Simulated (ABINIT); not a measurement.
Crystal: BaO.

```
CELL_PARAMETERS angstrom
0.00000 2.75000 2.75000
2.75000 0.00000 2.75000
2.75000 2.75000 0.00000
ATOMIC_POSITIONS crystal
Ba 0.00000 0.00000 0.00000
O 0.50000 0.50000 0.50000
```

Base run:

```yaml
Program: ABINIT 10.8.3 (patched build)
Functional: PBE
Potentials_or_basis: PseudoDojo NC SR PBE v0.4.1 standard
Cutoff: 952 eV
k_mesh: 6 × 6 × 6
Occupations: fixed
Spin: no spin polarisation
```

Its results: band gap on the k mesh 1.94 eV, direct.

Problem. The run is repeated on the same cell with these changes: functional from PBE to PBE0. What comes out?

Solution. Band gap on the k mesh 3.91 eV, direct.

PBE0 gives the wider gap, since exact exchange removes part of the self-interaction.

Caveats: this release of the barium file is off; spin-orbit coupling is left out, which moves the levels of the heavy elements.

A k mesh can miss the band edges.

Wall time of the runs with 2 atoms in the input: PBE single point, 3.5 s; PBE0 single point, 37 min. They ran on 8 MPI ranks of Arm Neoverse V2. The times give a sense of scale, and aren't a controlled comparison. The hosts were shared with other jobs.
